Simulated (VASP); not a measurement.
Runs of VASP 6.6.1 on Zn2SeS. Symmetry: P-4m2, No. 115, tetragonal system. The conventional cell has a = 3.950 Å, b = 3.950 Å, c = 5.754 Å, α = 90.00°, β = 90.00°, γ = 90.00°. Around Zn (site symmetry 2mm) lie 2 S at 2.40 Å and 2 Se at 2.49 Å. Around Se (site symmetry -4m2) lie 4 Zn at 2.49 Å. Around S (site symmetry -4m2) lie 4 Zn at 2.40 Å. The cell comes from a database or a generator and needn't be the stable form of this composition.

| task | cell | cutoff (eV) | gap on the mesh (eV) | pressure (GPa) |
| --- | --- | --- | --- | --- |
| single point | P-4m2, 22.45 Å³/atom | 520 | 1.33 | (a) |
| single point | P-4m2, 21.14 Å³/atom | 520 | 1.60 | 2.3 |
| relaxation of cell and atoms | relaxed | 600 | 1.47 | 0.0 |
| single point | P-4m2, 21.79 Å³/atom | 520 | (b) | 0.2 |

Alike in all rows: level PBE; potentials or basis VASP PAW PBE potentials, release 64 (Zn, Se, S); no spin polarisation; k mesh 8 × 8 × 6; smearing gaussian 0.02 eV.

Q: Estimate the missing entries.

A: (a) -1.5; (b) 1.48.

A k mesh can miss the band edges, and the runs leave out spin-orbit coupling on Se.

Wall times with 4 atoms in the input: PBE single point (3 runs), 87 to 96 s each; PBE cell relaxation, 4.5 min. They ran on one MPI rank of Intel Xeon Platinum 8559C (Emerald Rapids). Launch command: `mpirun -np 1 vasp_std > vasp.out`. This isn't a like-for-like benchmark. The hosts were shared with other jobs.
